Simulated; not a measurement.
Starting structure, CH put at a top Pb site (TiPbO$_{3}$, P4mm (No. 99), (0 0 1) face):

```
CELL_PARAMETERS angstrom
3.86258 0.00000 0.00000
0.00000 3.86258 0.00000
0.00000 0.00000 28.06596
ATOMIC_POSITIONS crystal
O 0.50000 0.50000 0.30286
Ti 0.50000 0.50000 0.36566
O 0.50000 0.00000 0.37892
O 0.00000 0.50000 0.37892
Pb 0.00000 0.00000 0.43532
O 0.50000 0.50000 0.47832
Ti 0.50000 0.50000 0.53785
O 0.50000 0.00000 0.55978
O 0.00000 0.50000 0.55978
Pb 0.00000 0.00000 0.61075
C 0.00000 0.00000 0.68985
H 0.00000 0.00000 0.72904
```

Method: DFT PBEsol, scalar-relativistic, plane waves, PAW. Plane waves to 420 eV, a k mesh through Γ of 7×7×1 on the computed 12-atom cell and Gaussian smearing (0.05 eV); collinear spin from starting moments 0 0 0 0 0 0 0 0 0 0 1 0 μB. The cell repeats along c with a dipole correction in the vacuum.

Atoms 1, 2, 3, 4, 5 (counted from 1) are held. The cell is fixed. Force threshold 0.03 eV/Å.

```csv
step,E − E_final (eV),largest force (eV/Å)
1,0.356,0.971
2,0.151,1.113
3,0.031,0.812
4,0.003,0.183
5,0.000,0.105
6,0.000,0.057
7,0.000,0.022
8,0.000,0.022
```

(1) What is the final structure?

The end is the local minimum or symmetric point that this start leads to. The slab is only 8.0 Å thick, so the energy isn't converged with thickness.

Spin-orbit coupling is left out, which matters for the bands of heavy elements.

Answers

(1)
```xyz
12
Lattice="3.8626 0.0000 0.0000 0.0000 3.8626 0.0000 0.0000 0.0000 28.0660" Properties=species:S:1:pos:R:3 pbc="T T T"
O     1.9313    1.9313    8.5000
Ti    1.9313    1.9313   10.2626
O     1.9313    0.0000   10.6347
O     0.0000    1.9313   10.6347
Pb    0.0000    0.0000   12.2176
O     1.9313    1.9313   13.2065
Ti    1.9313    1.9313   14.9012
O     1.9313    0.0000   15.4789
O     0.0000    1.9313   15.4789
Pb    0.0000    0.0000   16.9743
C     0.0000    0.0000   19.5878
H     0.0000    0.0000   20.7105
```

Cost: 1 run of about 13 core-minutes, on Arm Neoverse V1 (shared hosts).